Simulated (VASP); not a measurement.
Crystal: Si (a cell with a defect).

```
Si
1.0
     0.00000    8.15550    8.15550
     5.43700    0.00000    5.43700
     5.43700    5.43700    0.00000
Si
23
Direct
  0.99647 0.00170 0.50181
  0.99655 0.50064 0.00188
  0.99498 0.50196 0.50400
  0.33406 0.99965 0.00031
  0.32533 0.00265 0.50945
  0.32639 0.50686 0.00373
  0.33181 0.50064 0.50130
  0.67070 0.00314 0.00372
  0.67288 0.00242 0.48670
  0.67275 0.48720 0.00226
  0.66431 0.50145 0.50200
  0.07900 0.12322 0.12425
  0.07249 0.12600 0.63884
  0.07406 0.63294 0.12831
  0.08098 0.62607 0.62633
  0.41414 0.12856 0.13098
  0.41892 0.12549 0.62167
  0.41886 0.62096 0.12620
  0.41339 0.62703 0.62790
  0.78353 0.10782 0.10689
  0.74602 0.12585 0.62761
  0.74613 0.62713 0.12639
  0.74580 0.62833 0.62824
```

Base run:

```yaml
Program: VASP 6.6.1
Functional: PBEsol
Potentials_or_basis: VASP PAW PBE potentials, release 64 (Si)
Cutoff: 350 eV
k_mesh: 2 × 3 × 3
Occupations: gaussian, width 0.03 eV
Spin: collinear spin, ferromagnetic start
Starting_moments: "[0.0, 0.0, 0.0, 0.0, 0.0, 0.0, 0.0, 0.0, 0.0, 0.0, 0.0, 0.5, 0.5, 0.5, 0.0, 0.0, 0.0, 0.0, 0.0, 0.5, 0.0, 0.0, 0.0] μB"
Fixed_moment: 2 μB
```

Its results: pressure -2.2 GPa; net moment 2.00 μB per cell; largest force 0.303 eV/Å.

**Question.** The run is repeated on the same cell with these changes: spin from collinear spin, ferromagnetic start to collinear spin, zero start; fixed moment from 2 μB to none. What comes out?

**Answer.** Pressure -2.3 GPa; net moment 0.00 μB per cell; largest force 0.025 eV/Å.

Caveats: the PAW data sets were made with another functional, which shifts forces and pressure a little; the cell was measured hot, at 618 K; the total moment is fixed, so each spin has its own Fermi level (some runs).

Of two timed runs behind this (PBEsol single point; inputs of 23 atoms), the shorter took 7.6 min of wall time and the longer 8.3 min, on one MPI rank of Intel Xeon Platinum 8259CL (Skylake/Cascade Lake). Launch command: `mpirun -np 1 vasp_std > vasp.out`. The hosts were shared, so the times are rough.
